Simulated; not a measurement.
**Spin-resolved density of states of CrAgO2 (R-3m)**

The source of the geometry is a structure as deposited in COD; atoms and cell stay fixed.

Settings: PBE, 11×11×11 k mesh, Fermi–Dirac smearing of 0.03 eV. LAPW is all-electron LAPW. Site moments are integrated in spheres about the atoms. DFT+U (Dudarev's form): U = 3.0 eV on Cr d.

The run was typed so:

```yaml
crystal:
  lattice:
    - [1.4925, 0.8616952768, 6.17]
    - [-1.4925, 0.8616952768, 6.17]
    - [0.0, -1.7233905535, 6.17]
  atoms:
    - { symbol: Cr, position: [0.5, 0.5, 0.5], spin: 3.0 }
    - { symbol: Ag, position: [0.0, 0.0, 0.0] }
    - { symbol: O, position: [0.1119, 0.1119, 0.1119] }
    - { symbol: O, position: [0.8881, 0.8881, 0.8881] }
magnetization:
  spin_polarized: true
kpoints:
  mp_grid: { grid: [11, 11, 11] }
scf:
  occupations: { method: fermi_dirac, width: 0.03 }
hamiltonian:
  xc: pbe
  pseudopotentials: { kind: all_electron, lapw: { basis_error: 0.001 } }
  hubbard: { sites: [{ species: Cr, l: d, u_eff: 3 }] }
output:
  forces: true
  stress: true
  eigenvalues: true
  hubbard: { sites: [{ species: Cr, l: d }, { species: Ag, l: d }] }
  populations: true
  dos: { projected: true, de: 0.1, e_range: [-10, 8] }
```

Command: `dft run input.yaml --threads 2 --pin off --max-ram 6144MiB --backend cpu --events-out ev --progress --plain --runs-dir out`

**Question.** Give the density of states by spin, smoothed by a Gaussian of 0.15 eV.

**Answer.** 
```
E − E_F (eV)  majority (states/eV/cell)  minority (states/eV/cell)
       -7.00                       1.13                       1.23
       -6.75                       1.58                       1.69
       -6.50                       1.08                       1.21
       -6.25                       0.89                       1.43
       -6.00                       1.63                       1.36
       -5.75                       1.88                       1.72
       -5.50                       2.89                       2.41
       -5.25                       3.29                       3.15
       -5.00                       2.28                       3.28
       -4.75                       2.63                       2.31
       -4.50                       2.90                       2.53
       -4.25                       1.98                       2.97
       -4.00                       2.09                       2.28
       -3.75                       2.52                       2.28
       -3.50                       2.95                       2.35
       -3.25                       3.41                       2.79
       -3.00                       2.47                       2.80
       -2.75                       1.58                       1.87
       -2.50                       1.13                       0.89
       -2.25                       2.30                       0.64
       -2.00                       2.57                       0.43
       -1.75                       2.58                       0.53
       -1.50                       2.08                       0.87
       -1.25                       1.27                       0.39
       -1.00                       0.78                       0.02
       -0.75                       0.22                       0.00
       -0.50                       0.01                       0.00
       -0.25                       0.00                       0.00
        0.00                       0.00                       0.00
        0.25                       0.00                       0.00
        0.50                       0.00                       0.00
        0.75                       0.04                       0.02
        1.00                       0.24                       0.12
        1.25                       0.62                       0.44
        1.50                       0.95                       0.88
        1.75                       0.83                       0.79
        2.00                       0.74                       0.59
        2.25                       1.39                       0.40
        2.50                       2.10                       0.55
        2.75                       1.98                       1.78
        3.00                       1.35                       2.00
        3.25                       0.94                       1.69
        3.50                       0.39                       2.82
        3.75                       0.15                       3.43
        4.00                       0.10                       2.65
        4.25                       0.09                       3.36
        4.50                       0.08                       2.07
```
Site moments (μB): Cr1 2.74, Ag2 0.01, O3 -0.03, O4 -0.03. Cell moment 3.00 μB.

Löwdin populations of d and f shells (filled inner shells left out):

```csv
shell,up,down
Cr1 3d,3.63,0.71
Ag2 4d,4.87,4.87
```

Further occupied bands lie below the window, the nearest with its top at -7.1 eV.

The magnetic state is the one that this cell and start allow. It needn't be the compound's measured order, which may need a larger cell or be absent.

The run behind this (4 atoms in its input) took 3.6 min of wall time on 2 threads of AMD EPYC 7R43 (Zen 3), with a peak memory of 1.9 GiB. The host was shared, so the time is rough. The program was a development build.
